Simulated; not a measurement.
**Which way does MgF2 + PbI2 ⇌ MgI2 + PbF2 run?**

Plane-wave DFT with scalar-relativistic PAW potentials, cutoff 420 eV, Γ-centred meshes chosen by cell and gap, Gaussian smearing with energies taken to zero width. Every cell was relaxed (cell and atoms) in a run of its own, within the symmetry of its start. Functional: PBE.

Total energies hold large constants for each element; a whole number of eV per atom of each element is taken off below, which cancels in a balanced reaction.

| compound | lowest structure computed | structures tried | V (Å³/atom) | gap on mesh (eV) | E (eV per formula unit, common shift removed) |
| --- | --- | --- | --- | --- | --- |
| MgF2 | P4_2/mnm | 7 | 11.38 | 6.84 | -9.5552 |
| PbI2 | R-3m | 7 | 48.63 | 2.44 | -2.2515 |
| MgI2 | P-3m1 | 6 | 40.24 | 3.63 | -2.8225 |
| PbF2 | Fm-3m | 4 | 18.00 | 4.42 | -6.7117 |

Problem. Work out the reaction energy at 0 K.

Solution. ΔE = E(MgI2) + E(PbF2) − E(MgF2) − E(PbI2) = 2.273 eV, or 219 kJ per mole of reaction (379 meV/atom). The left side is lower: Mg takes F and Pb takes I. Pauling's electronegativities (Mg 1.31, Pb 1.87; F 3.98, I 2.66) would pair Mg with F, the most ionic bond; the result follows that. All four are computed as solids; where they are solids at ordinary conditions entropy changes little. A lower structure that wasn't tried would shift the value, and mixed crystals may lie lower than either side. This functional puts PbI2 lowest in R-3m, which isn't its usual phase at room temperature.

Spin-orbit coupling is left out, which matters for the bands of heavy elements. An odd mesh misses points on the zone edge, so a gap read on it can be too wide. Each cell of MgI2, PbI2 holds layers, and where no dispersion correction was added their binding is poorly described. For Tl, Pb and Bi spin-orbit coupling shifts energies too.

Time and hardware: 4 timed runs behind this (PBE cell relaxation; inputs of 3 to 6 atoms) took 10 s to 3.1 min of wall time each, on one thread of various Arm Neoverse and Intel Xeon processors. Launch command: `dft run input.yaml --threads 1 --pin off --max-ram 2560MiB --backend cpu --events-out ev --progress --plain --runs-dir out`. The hosts were shared, so the times are rough. The program was a development build.
